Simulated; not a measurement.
# Sb (Pm-3m) in the unnamed code: further runs

One crystal, Sb, is run at these levels: HSE06; tasks: single point, equation of state.

Program: the unnamed code. These are calculated values, not measurements. Logs are shortened: lines on timing, memory, paths and dates and some standing lists are left out, and cuts for length are marked.

## Step 1: The structure

It takes space group Pm-3m (No. 221, cubic). Conventional cell: a = 3.160 Å, b = 3.160 Å, c = 3.160 Å, α = 90.00°, β = 90.00°, γ = 90.00°. Around Sb (site symmetry m-3m) lie 6 Sb at 3.16 Å.

This isn't the form of Sb at room conditions, which is rhombohedral.

## Step 2: Single point, HSE06, 29.66 Å³/atom (volume scaled by 0.94)

input reads:

```
crystal:
  lattice:
    - [3.0954921035, 0.0, 0.0]
    - [0.0, 3.0954921035, 0.0]
    - [0.0, 0.0, 3.0954921035]
  atoms:
    - { symbol: Sb, position: [0.0, 0.0, 0.0] }
hamiltonian:
  xc: hse06
  pseudopotentials: { kind: paw }
kpoints:
  mp_grid: { grid: [6, 6, 6] }
scf:
  occupations: { method: fermi_dirac, width: 0.05 }
output:
  forces: true
  stress: true
  eigenvalues: true
```

Potentials or basis: unnamed-code PAW.

What it wrote:

```text
Warning: output.stress: scf.convergence.dr2_threshold = 1e-7 eV (the SCF's general default) is looser than the 1e-10 eV advised for a printed stress (1e-10 eV for each atom of the cell: 1). What an SCF threshold leaves in a stress goes as its square root, and in the free energy as the threshold itself, and one threshold admits the most on a small cell: of the crystals measured, under no hybrid functional and no lock of the moments, on runs that ended without the residual-converged pass, on stresses that held no estimate of that error, the worst erred by over 100 MPa in a component at 1e-7 eV an atom and by under 5 at 1e-10. Set scf.convergence.dr2_threshold to 1e-10 eV or tighter. The threshold is an SCF's pass mark: one that does not reach it within its budget of iterations ends unconverged, or closes short of it on a stop that the run arms, and scf.convergence.dr2_threshold's page says what that costs each kind of run
Warning: output.stress: scf.exx.energy_threshold = 1e-6 eV is looser than the 1e-8 eV advised for a stress under a hybrid functional (1e-8 eV for each atom of the cell: 1). Every SCF of the exchange loop can meet its threshold on dr2 while the loop round them stops early: no threshold on dr2 bounds what that leaves in the stress. Set scf.exx.energy_threshold to 1e-8 eV or tighter. The threshold is the loop's pass mark: a loop that does not reach it within its budget of cycles ends unconverged, and scf.exx.energy_threshold's page has the law
GPUs: using 1 of 1 available (devices: 1).
Engine: dft, x86_64-unknown-linux-gnu
Pseudopotentials: kind: paw
Pseudopotential: Sb, paw, valence charge 15, recommended cutoff 420 eV (normal), Sb.paw
Functional definition: HSE06
  parameter a = 0.25
  parameter omega = 0.11/bohr
  exchange = pbe_x - a*pbe_x_sr(omega) + a*exact_x_sr(omega)
  correlation = pbe_c
device memory: the entry about to start is reckoned to put 0.4 GiB on a device that reports 63.3 GiB free (of which the cap on the GPU budget leaves the run 18.0 GiB)
GPU FFT provider: cuFFT
GPU libraries: cuBLAS 13.8.2, cuFFT 12.4.0, cuSOLVER 12.3.4
Crystal: 1 atoms, lattice volume = 29.661 Å³
Basis set: ecut = 420 eV, 587 PW (Γ), exchange–correlation on 48×48×48 points (8 copies of the dense FFT grid, shifted against one another)
Bands: 12, of which v1, the nominal top of the filled ones, is band 8 counted from 1 (7 counted from 0)
Symmetry: 48 space group operations
Space group: Pm-3m (ITA 221), of the structure as read, at distance tolerance 3.1e-5 Å
k-points: 20 of 216
Non-local potential: Sb, projectors of the file, l = 0: 2, l = 1: 2, l = 2: 2, l = 3: 2
PAW form: soft (Blöchl's): semilocal exchange-correlation on the pseudo side does not see the compensation charge
PAW frozen core: Sb, regenerated for the run's functional, and the local potential with it (the file was generated under x = pbe(κ = 0.804, μ = 0.2195149727645171), c = pbe(β = 0.06672455060314922))
PAW one-centre angular grid: Sb, 590 points (default); XC on 64 Gauss nodes
Initial density: superposition of atomic densities (neutral atoms: chi_scale 0, normalization atom), corrected by the library's trained network
Initial wavefunctions: pseudopotential atomic-orbital guess
GPU buffer pool allocated for 13824 grid points (all kernels)
GPU transforms: local potential and band sums: pruned to the plane-wave sphere, on 24×24×24
Functional: x = pbe(κ = 0.804, μ = 0.2195149727645171), c = pbe(β = 0.06672455060314922), warm-up for x = pbe(κ = 0.804, μ = 0.2195149727645171) + 0.25 (exact − pbe) at short range (hse, ω = 0.20786987370883472 Å⁻¹), c = pbe(β = 0.06672455060314922); HSE06 as pw.x's `hse` composes it (authors' and Libxc's form: `xc: wpbeh`)
SCF iter   1: F=—  HF=-6484.465705 eV  |F-HF|=—  |Δ(HF+E_count)|=         —  Δρ=5.51e-4  dr2=1.06e-4  ethr=1.77e-3  ⟨swp⟩=11.2  Hψ=1199  notcnv=0
preconditioner: auto → none  [metal: Δε(μ)=0.028 eV  Ē_g=12.279 eV  σ=0.050 eV  W_gap=0.14  n_scr=6 (ndim 8)  ℏωp=15.2 eV  f_vac=0.002  D(μ)=1.11/eV (n_scr^D=6)  sad-step TF]
SCF iter   2: F=—  HF=-6484.465907 eV  |F-HF|=—  |Δ(HF+E_count)|=   2.02e-4  Δρ=3.73e-4  dr2=5.70e-5  ethr=7.10e-7  ⟨swp⟩=4.4  Hψ=764  notcnv=0  defer=3
iter 3 solved again at ethr=2.12e-8 eV; its pass at ethr=3.80e-7 eV (dr2=3.18e-6 eV) is discarded
SCF iter   3: F=—  HF=-6484.465947 eV  |F-HF|=—  |Δ(HF+E_count)|=   4.04e-5  Δρ=7.63e-5  dr2=3.19e-6  ethr=2.12e-8  ⟨swp⟩=2.5  Hψ=857  notcnv=0  defer=1
SCF iter   4: F=—  HF=-6484.465948 eV  |F-HF|=—  |Δ(HF+E_count)|=   1.40e-6  Δρ=1.53e-5  dr2=2.87e-8  ethr=2.12e-8  ⟨swp⟩=3.1  Hψ=456  notcnv=0  defer=1
SCF iter   5: F=—  HF=-6484.465949 eV  |F-HF|=—  |Δ(HF+E_count)|=   1.29e-7  Δρ=3.30e-6  dr2=1.42e-9  ethr=1.91e-10  ⟨swp⟩=4.0  Hψ=650  notcnv=0
SCF iter   6: F=-6484.465949 eV  HF=-6484.465949 eV  |F-HF|=6.18e-11  |Δ(HF+E_count)|=   1.14e-9  Δρ=3.55e-7  dr2=5.27e-11  ethr=9.49e-12  ⟨swp⟩=3.0  Hψ=442  notcnv=0
SCF 1 converged in 6 iterations: F = -6484.465949 eV  dr2 = 5.27e-11
device memory: the entry about to start is reckoned to put 1.0 GiB on a device that reports 63.3 GiB free (of which the cap on the GPU budget leaves the run 18.0 GiB)
GPU FFT provider: cuFFT
GPU libraries: cuBLAS 13.8.2, cuFFT 12.4.0, cuSOLVER 12.3.4
Initial density: handed on by an earlier stage of this run
Initial wavefunctions: those handed on with the density
GPU buffer pool allocated for 13824 grid points (all kernels)
GPU transforms: local potential and band sums: pruned to the plane-wave sphere, on 24×24×24
Functional: x = pbe(κ = 0.804, μ = 0.2195149727645171) + 0.25 (exact − pbe) at short range (hse, ω = 0.20786987370883472 Å⁻¹), c = pbe(β = 0.06672455060314922); HSE06 as pw.x's `hse` composes it (authors' and Libxc's form: `xc: wpbeh`)
Exchange kernel: α = 0.2500, screened, ω = 0.2079 Å⁻¹, Wigner–Seitz truncation, v(0) = 1043.5265 eV·Å³, q-mesh 6×6×6, nearest image of the exchange supercell L = 18.57 Å, pair-density grid 15×15×15, without the augmentation charges, whose exchange is taken in its separable form by FFT convolution over the k-point mesh (sized by the pseudopotential files, 24×24×24 at the most), smooth part of the exact exchange by density-matrix convolution in up to 2.04 GiB of GPU memory as planned if the GPU has room (build and FFT work areas not counted)
Frozen-core exchange: fock
iter 1 solved again at ethr=1.80e-5 eV; its pass at ethr=1.00e-1 eV (dr2=2.70e-3 eV) is discarded
SCF iter   1: F=—  HF=-6488.679175 eV  |F-HF|=—  |Δ(HF+E_count)|=         —  Δρ=4.50e-3  dr2=3.05e-3  ethr=1.80e-5  ⟨swp⟩=4.3  Hψ=1361  notcnv=0
preconditioner: auto → none  [metal: Δε(μ)=0.069 eV  Ē_g=13.497 eV  σ=0.050 eV  W_gap=0.33  n_scr=6 (ndim 8)  ℏωp=15.2 eV  f_vac=0.002  D(μ)=1.00/eV (n_scr^D=6)]
SCF iter   2: F=—  HF=-6488.678450 eV  |F-HF|=—  |Δ(HF+E_count)|=   7.25e-4  Δρ=1.93e-3  dr2=7.94e-4  ethr=1.80e-5  ⟨swp⟩=2.0  Hψ=395  notcnv=0
SCF iter   3: F=—  HF=-6488.678312 eV  |F-HF|=—  |Δ(HF+E_count)|=   1.38e-4  Δρ=9.16e-5  dr2=2.07e-4  ethr=3.45e-6  ⟨swp⟩=2.1  Hψ=398  notcnv=0
SCF iter   4: F=—  HF=-6488.680068 eV  |F-HF|=—  |Δ(HF+E_count)|=   1.76e-3  Δρ=5.72e-4  dr2=5.33e-5  ethr=1.57e-8  ⟨swp⟩=5.0  Hψ=952  notcnv=0
SCF iter   5: F=—  HF=-6488.680054 eV  |F-HF|=—  |Δ(HF+E_count)|=   1.36e-5  Δρ=1.63e-5  dr2=8.84e-6  ethr=1.57e-8  ⟨swp⟩=3.2  Hψ=555  notcnv=0
SCF iter   6: F=-6488.680099 eV  HF=-6488.680100 eV  |F-HF|=5.80e-7  |Δ(HF+E_count)|=   4.56e-5  Δρ=8.62e-5  dr2=1.87e-6  ethr=2.63e-10  ⟨swp⟩=5.2  Hψ=962  notcnv=0
SCF 2 stopped early in 6 iterations: F = -6488.680099 eV  dr2 = 1.87e-6
hybrid outer 1: dexx = +1.968e-3 eV, tail = 3.09e-5 eV
GPU FFT provider: cuFFT
GPU libraries: cuBLAS 13.8.2, cuFFT 12.4.0, cuSOLVER 12.3.4
GPU buffer pool allocated for 13824 grid points (all kernels)
GPU transforms: local potential and band sums: pruned to the plane-wave sphere, on 24×24×24
Exchange kernel: α = 0.2500, screened, ω = 0.2079 Å⁻¹, Wigner–Seitz truncation, v(0) = 1043.5265 eV·Å³, q-mesh 6×6×6, nearest image of the exchange supercell L = 18.57 Å, pair-density grid 15×15×15, without the augmentation charges, whose exchange is taken in its separable form by FFT convolution over the k-point mesh (sized by the pseudopotential files, 24×24×24 at the most), smooth part of the exact exchange by density-matrix convolution in up to 2.04 GiB of GPU memory as planned if the GPU has room (build and FFT work areas not counted)
Frozen-core exchange: fock
SCF iter   1: F=—  HF=-6488.679973 eV  |F-HF|=—  |Δ(HF+E_count)|=         —  Δρ=2.26e-5  dr2=1.48e-7  ethr=1.03e-6  ⟨swp⟩=2.5  Hψ=489  notcnv=0
preconditioner: auto → none  [metal: Δε(μ)=0.092 eV  Ē_g=13.503 eV  σ=0.050 eV  W_gap=0.43  n_scr=6 (ndim 8)  ℏωp=15.2 eV  f_vac=0.002  D(μ)=0.92/eV (n_scr^D=6)]
SCF iter   2: F=—  HF=-6488.679973 eV  |F-HF|=—  |Δ(HF+E_count)|=   6.70e-7  Δρ=1.74e-5  dr2=5.70e-8  ethr=4.04e-10  ⟨swp⟩=4.2  Hψ=789  notcnv=0
SCF iter   3: F=-6488.679973 eV  HF=-6488.679973 eV  |F-HF|=2.50e-9  |Δ(HF+E_count)|=   8.04e-9  Δρ=7.67e-6  dr2=6.48e-9  ethr=2.92e-10  ⟨swp⟩=3.0  Hψ=453  notcnv=0
SCF 3 converged in 3 iterations: F = -6488.679973 eV  dr2 = 6.48e-9
  Residual-converged pass: ⟨swp⟩=3.0  Hψ=474  notcnv=0  max |occ|·‖R‖ = 2.4e-6 eV (tolerance 2.4e-6 eV)  dr2=6.44e-9  dr2_onsite=6.74e-10  max |Δocc| = 5.1e-13
hybrid outer 2: dexx = +4.165e-7 eV, tail = 1.68e-8 eV, Δε = 5.63e-3 eV (about 2.56e-4 eV left of the loop's levels)
hybrid SCF converged: 2 outer / 9 inner (+6 warm-up), last move |dexx| = 4.17e-7 eV, tail = 1.68e-8 eV
Stability not checked: this state was not tested for a lower state beside it, because the functional holds exact exchange (a hybrid, or Hartree-Fock), whose exchange loop this test does not read (fock_operator; see scf.lower_state_search)
Free energy (F): -6488.679973 eV
Frozen-core exchange: fock
Harris-Foulkes:  -6488.679973 eV  (|F-HF|=2.50e-9)
Internal energy: -6488.673181 eV  (E = F + TS)
E sigma→0 (E₀):  -6488.676577 eV
Entropy (-TS):   -0.006792 eV (-6.792 meV/atom)
Fermi energy:    10.280969 eV
--- Per-component energies (eV) ---
  E_band       = -196.171334
  E_kinetic    = 206.051324
  E_local      = -1563.877842  (includes V_loc(G=0)·N_el)
  E_nonlocal   = 361.612564
  E_hartree    = 710.842385
  E_xc         = -111.084002
  E_vxc        = -77.509165  (∫ρ·V_xc dr)
  E_exx        = -40.440559  (= α·E_x^exact, valence–valence)
  E_paw        = -4566.962924  (= ΣΔE_a)
  E_vpaw       = -463.251268  (= ΣTr[D̂ρ^β])
  E_aug_tail   = -0.000001  (compensation charges beyond the density's cutoff)
  E_ewald      = -1484.839438
  E_core_change = 0.025310  (= ΣΔE_core)
  E_smearing   = -0.006792  (= −TS)
  E_closure    = -0.000000  (closes the sum)
  Σ components = -6488.679973   (vs F -6488.679973, Δ=0.00e0)
--- Forces (eV/Å), atoms counted from 1 ---
  atom   1  Sb    -0.00000000    -0.00000000     0.00000000
  max |Σ_I F_I| component: 4.63e-29 eV/Å
--- Stress (GPa, compression-positive) ---
       -1.171075       0.000000       0.000000
        0.000000      -1.171075       0.000000
        0.000000       0.000000      -1.171075
  P = ⅓ Tr σ = -1.1711 GPa (-11.711 kbar)
--- Band table (eV; the first three rows and the last of 20) ---
  k-point 0: bands = ["-21.8171", "-21.8171", "-21.6186", "-21.6186", "-21.6186", "-3.9534", "13.7305", "13.7305", "13.7305", "17.5800", "17.5800", "18.8890"]
  k-point 1: bands = ["-21.8152", "-21.7752", "-21.6312", "-21.6312", "-21.6176", "-3.5049", "10.0214", "14.1618", "14.1618", "17.9500", "18.7697", "22.3140"]
  k-point 2: bands = ["-21.8115", "-21.6910", "-21.6563", "-21.6563", "-21.6157", "-2.2549", "5.7296", "15.2304", "15.2304", "19.0110", "19.8998", "24.0261"]
  k-point 19: bands = ["-21.7234", "-21.7234", "-21.7234", "-21.5474", "-21.5474", "5.2055", "8.0138", "8.0138", "8.0138", "15.2415", "15.2415", "15.2415"]
```

Wall time 15 s (1 × NVIDIA H100 80GB HBM3 with 2 threads of AMD EPYC 7R13 (Zen 3), shared host); peak memory 1.5 GiB.

What came out:

```yaml
Free_energy: -6488.6800 eV
Pressure: -1.2 GPa
Band_gap_on_the_k_mesh: none (metal or under the smearing width)
```

Caveat: the PAW data sets come from PBE, with cores solved anew for the run's functional, which leaves a small shift of forces and pressure; the thresholds are loose for stress.

## Step 3: Single point, HSE06, 30.29 Å³/atom (volume scaled by 0.96)

Edit input of step 2 so:

```diff
@@ -2,5 +2,5 @@
   lattice:
-    - [3.0954921035, 0.0, 0.0]
-    - [0.0, 3.0954921035, 0.0]
-    - [0.0, 0.0, 3.0954921035]
+    - [3.117292062, 0.0, 0.0]
+    - [0.0, 3.117292062, 0.0]
+    - [0.0, 0.0, 3.117292062]
   atoms:
```

Potentials or basis: unnamed-code PAW.

Wall time 15 s (1 × NVIDIA H100 80GB HBM3 with 2 threads of AMD EPYC 7R13 (Zen 3), shared host); peak memory 1.6 GiB.

Results (log left out):

| Property | Result |
| --- | --- |
| Free energy | -6488.6740 eV |
| Pressure | -1.8 GPa |
| Band gap on the k mesh | none (metal or under the smearing width) |

Caveat: the PAW data sets come from PBE, with cores solved anew for the run's functional, which leaves a small shift of forces and pressure; the thresholds are loose for stress.

## Step 4: Single point, HSE06, 30.92 Å³/atom (volume scaled by 0.98)

Edit input of step 3 so:

```diff
@@ -2,5 +2,5 @@
   lattice:
-    - [3.117292062, 0.0, 0.0]
-    - [0.0, 3.117292062, 0.0]
-    - [0.0, 0.0, 3.117292062]
+    - [3.1387913073, 0.0, 0.0]
+    - [0.0, 3.1387913073, 0.0]
+    - [0.0, 0.0, 3.1387913073]
   atoms:
@@ -18 +18,5 @@
   eigenvalues: true
+  write_density: true
+  write_potential: true
+  elf: true
+  volumetric_format: npy
```

Wall time 14 s (1 × NVIDIA H100 80GB HBM3 with 2 threads of AMD EPYC 7R13 (Zen 3), shared host); peak memory 1.6 GiB.

It converged, with:

```yaml
Free_energy: -6488.6657 eV
Pressure: -2.5 GPa
Band_gap_on_the_k_mesh: none (metal or under the smearing width)
```

Caveat: the PAW data sets come from PBE, with cores solved anew for the run's functional, which leaves a small shift of forces and pressure; the thresholds are loose for stress.

## Step 5: Single point, HSE06, 31.55 Å³/atom

input reads:

```
crystal:
  lattice:
    - [3.16, 0.0, 0.0]
    - [0.0, 3.16, 0.0]
    - [0.0, 0.0, 3.16]
  atoms:
    - { symbol: Sb, position: [0.0, 0.0, 0.0] }
hamiltonian:
  xc: hse06
  pseudopotentials: { kind: paw }
kpoints:
  mp_grid: { grid: [6, 6, 6] }
scf:
  occupations: { method: fermi_dirac, width: 0.05 }
output:
  forces: true
  stress: true
  eigenvalues: true
```

Run time: 16 s. Hardware: 1 × NVIDIA H100 80GB HBM3 with 2 threads of AMD EPYC 7R13 (Zen 3), shared host; peak memory 1.6 GiB.

It converged, with:

```yaml
Free_energy: -6488.6544 eV
Pressure: -3.3 GPa
Band_gap_on_the_k_mesh: none (metal or under the smearing width)
```

Caveat: the PAW data sets come from PBE, with cores solved anew for the run's functional, which leaves a small shift of forces and pressure; the thresholds are loose for stress.

## Step 6: Single point, HSE06, 32.19 Å³/atom (volume scaled by 1.02)

Edit input of step 5 so:

```diff
@@ -2,5 +2,5 @@
   lattice:
-    - [3.16, 0.0, 0.0]
-    - [0.0, 3.16, 0.0]
-    - [0.0, 0.0, 3.16]
+    - [3.1809277622, 0.0, 0.0]
+    - [0.0, 3.1809277622, 0.0]
+    - [0.0, 0.0, 3.1809277622]
   atoms:
@@ -18 +18,5 @@
   eigenvalues: true
+  write_density: true
+  write_potential: true
+  elf: true
+  volumetric_format: npy
```

Potentials or basis: unnamed-code PAW.

Run time: 17 s. Hardware: 1 × NVIDIA H100 80GB HBM3 with 2 threads of AMD EPYC 7R13 (Zen 3), shared host; peak memory 1.6 GiB.

It converged, with:

* Free energy: -6488.6399 eV
* Pressure: -4.1 GPa
* Band gap on the k mesh: none (metal or under the smearing width)

Caveat: the PAW data sets come from PBE, with cores solved anew for the run's functional, which leaves a small shift of forces and pressure; the thresholds are loose for stress.

## Step 7: Single point, HSE06, 32.82 Å³/atom (volume scaled by 1.04)

input reads:

```
crystal:
  lattice:
    - [3.2015837161, 0.0, 0.0]
    - [0.0, 3.2015837161, 0.0]
    - [0.0, 0.0, 3.2015837161]
  atoms:
    - { symbol: Sb, position: [0.0, 0.0, 0.0] }
hamiltonian:
  xc: hse06
  pseudopotentials: { kind: paw }
kpoints:
  mp_grid: { grid: [6, 6, 6] }
scf:
  occupations: { method: fermi_dirac, width: 0.05 }
output:
  forces: true
  stress: true
  eigenvalues: true
```

It took 18 s on 1 × NVIDIA H100 80GB HBM3 with 2 threads of AMD EPYC 7R13 (Zen 3), shared host; peak memory 1.6 GiB.

Results (log left out):

```
Free energy            : -6488.6222 eV
Pressure               : -4.9 GPa
Band gap on the k mesh : none (metal or under the smearing width)
```

Caveat: the PAW data sets come from PBE, with cores solved anew for the run's functional, which leaves a small shift of forces and pressure; the thresholds are loose for stress.

## Step 8: Single point, HSE06, 33.45 Å³/atom (volume scaled by 1.06)

Edit input of step 7 so:

```diff
@@ -2,5 +2,5 @@
   lattice:
-    - [3.2015837161, 0.0, 0.0]
-    - [0.0, 3.2015837161, 0.0]
-    - [0.0, 0.0, 3.2015837161]
+    - [3.2219765189, 0.0, 0.0]
+    - [0.0, 3.2219765189, 0.0]
+    - [0.0, 0.0, 3.2219765189]
   atoms:
```

Run time: 16 s. Hardware: 1 × NVIDIA H100 80GB HBM3 with 2 threads of AMD EPYC 7R13 (Zen 3), shared host; peak memory 1.7 GiB.

Results (log left out):

| Quantity | Value |
| --- | --- |
| Free energy | -6488.6017 eV |
| Pressure | -5.5 GPa |
| Band gap on the k mesh | none (metal or under the smearing width) |

Caveat: the PAW data sets come from PBE, with cores solved anew for the run's functional, which leaves a small shift of forces and pressure; the thresholds are loose for stress.

## Step 9: Equation of state, HSE06

Potentials or basis: unnamed-code PAW.

No new run: the results of the series are fitted here.

What came out:

```
Equilibrium volume : 28.23 Å³/atom (rough: see the caveat)
Bulk modulus       : 16.1 GPa (rough)
```

Energy against volume, from the lowest point:
```tsv
volume (Å³/atom)	energy (meV/atom)
29.661	0.00
30.292	5.93
30.923	14.25
31.554	25.56
32.186	40.08
32.817	57.73
33.448	78.27
```

Caveat: the fit is doubtful: noisy points or a state that changes with volume; the minimum lies near or beyond the end of the volumes run; the PAW data sets were made with another functional, which shifts forces and pressure a little. The run has no spin-orbit coupling, so splittings on Sb are missing.
